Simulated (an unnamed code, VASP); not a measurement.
# SnS2: VASP beside the unnamed code

```
Sn S
1.0
     3.73313    0.00000    0.00000
    -1.86656    3.23298    0.00000
     0.00000    0.00000    5.37022
Sn S
1 2
Direct
  0.00000 0.00000 0.00309
  0.66667 0.33333 0.22902
  0.33333 0.66667 0.76788
```

Alike in both runs: task single point; functional PBE; k mesh 9 × 9 × 6; occupations gaussian, width 0.02 eV; no spin polarisation.

|  | VASP | unnamed code |
| --- | --- | --- |
| version | VASP 6.6.1 | unnamed code |
| potentials or method | VASP PAW PBE potentials, release 64 (Sn_d, S) | scalar-relativistic, plane waves, PAW |
| plane-wave cutoff (eV) | 520 | 420 |
| valence electrons in the cell | 26 | 26 |

```tsv
	VASP	unnamed code	unnamed code less VASP
gap on the k mesh at the Fermi level (eV)	1.07	1.06	-0.010
least direct gap on the mesh (eV)	1.08	1.06	-0.021
pressure (GPa)	12.7	12.9	+0.14
largest component of the traceless stress (GPa)	3.90	3.82	-0.075
rms of the force components (eV/Å)	1.096	1.097	+0.0005
```

Atom by atom the forces differ by 0.001 eV/Å (rms over components).

Caveats: spin-orbit coupling is left out, which moves the levels of the heavy elements; an odd mesh through Γ misses points on the zone boundary, where band edges often lie; this functional lacks dispersion, which binds the layers, so the pressure and a relaxed spacing across them are unreliable; forces of over 1 eV/Å show positions far from the minimum, so gaps and moduli don't describe the material at rest.

Time and hardware:

|  | VASP | unnamed code |
| --- | --- | --- |
| wall time | not given | 19 s |
| run on | 1 core | 1 thread |
| processor | Intel Xeon Platinum 8488C (Sapphire Rapids) | not recorded |
| launch command | `mpirun -np 1 vasp_std > vasp.out` | `dft run input.yaml --threads 1 --pin off --max-ram 1331MiB --backend cpu --events-out ev --progress --plain --runs-dir out` |

Each time is that of a single run on a shared host, so it is rough. A run may also have computed things that aren't shown. The unnamed code was a development build.
